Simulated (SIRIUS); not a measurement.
## AgI under changes of volume

One of the cells (29.346 Å³/atom); the others are scaled copies at fixed shape and fractional positions:

```xyz
2
Lattice="0.0000 3.0845 3.0845 3.0845 0.0000 3.0845 3.0845 3.0845 0.0000" Properties=species:S:1:pos:R:3 pbc="T T T"
I     3.0845    3.0845    3.0845
Ag    0.0000    0.0000    0.0000
```


* Program: SIRIUS 7.12.0
* Functional: PBEsol
* Potentials or basis: all-electron FP-LAPW
* Cutoff: 163 eV
* Basis: apw+lo standard
* k mesh: 8 × 8 × 8
* Occupations: fermi-dirac, width 0.05 eV
* Spin: no spin polarisation

| volume (Å³/atom) | energy over the lowest point (meV/atom) | gap on the mesh (eV) |
| --- | --- | --- |
| 27.586 | 0.00 | 0.45 |
| 28.173 | 6.21 | 0.51 |
| 28.759 | ? | ? |
| 29.346 | 26.32 | 0.62 |
| 29.933 | 39.49 | 0.67 |
| 30.520 | 54.58 | 0.72 |
| 31.107 | 71.20 | 0.76 |

What does the run at 28.759 Å³/atom give?

Energy over the lowest point 15.06 meV/atom; gap on the mesh 0.57 eV.

Worked out: A Birch-Murnaghan fit of order 3 (a polynomial in V^(-2/3)) to the other rows has no minimum within the range. It gives 15.09 meV/atom at 28.759 Å³/atom, against the run's 15.06. A straight line through the other rows of the gap, of slope 2.6 eV per unit of ln V, gives 0.56 eV, against the run's 0.57.

Energies are extrapolated to zero smearing.

Caveats: spin-orbit coupling is left out, which moves the levels of the heavy elements.

A mesh can miss the band edges.

Time and hardware: 7 timed runs behind this (PBEsol equation of state; inputs of 2 atoms) needed 70 to 77 s of wall time each (median 75 s), on one thread of Arm Neoverse V1. The hosts were shared, so the times are rough.
